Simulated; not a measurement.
MnIr:

```
CELL_PARAMETERS angstrom
2.72590 0.00000 0.00000
0.00000 2.72590 0.00000
0.00000 0.00000 3.64300
ATOMIC_POSITIONS crystal
Ir 0.00000 0.00000 0.00000
Mn 0.50000 0.50000 0.50000
```

Base run:

```yaml
Program: an electronic-structure code
Functional: PBEsol
Potentials_or_basis: built-in PAW
Cutoff: "420 eV (not typed: the program's choice for these potentials)"
k_mesh: 8 × 8 × 6
Occupations: fermi-dirac, width 0.05 eV
Spin: collinear spin, ferromagnetic start
Starting_moments: "[0.9, 6.0] μB"
Fixed_moment: 6.9 μB
```

Its results: pressure 50.2 GPa; site moments Ir +1.86; Mn +4.31 μB.

Task: The run is repeated on the same cell with these changes: fixed moment from 6.9 μB to 5.8 μB; moments at the start from [0.9, 6.0] to [0.76, 5.04]. What comes out?

Result: Pressure 27.6 GPa; site moments Ir +1.29; Mn +4.03 μB.

Caveats: the total moment is fixed, so each spin has its own Fermi level; the PAW data sets come from PBE, with cores solved anew for the run's functional, which leaves a small shift of forces and pressure; the thresholds are loose for stress; the pressure on the cell as given is tens of GPa (some runs).

Cost: of two timed runs behind this (PBEsol single point; inputs of 2 atoms), the shorter took 2.8 s of wall time and the longer 3.3 s, on 2 threads of Arm Neoverse V2. The hosts were shared, so the times are rough. The program was a development build.
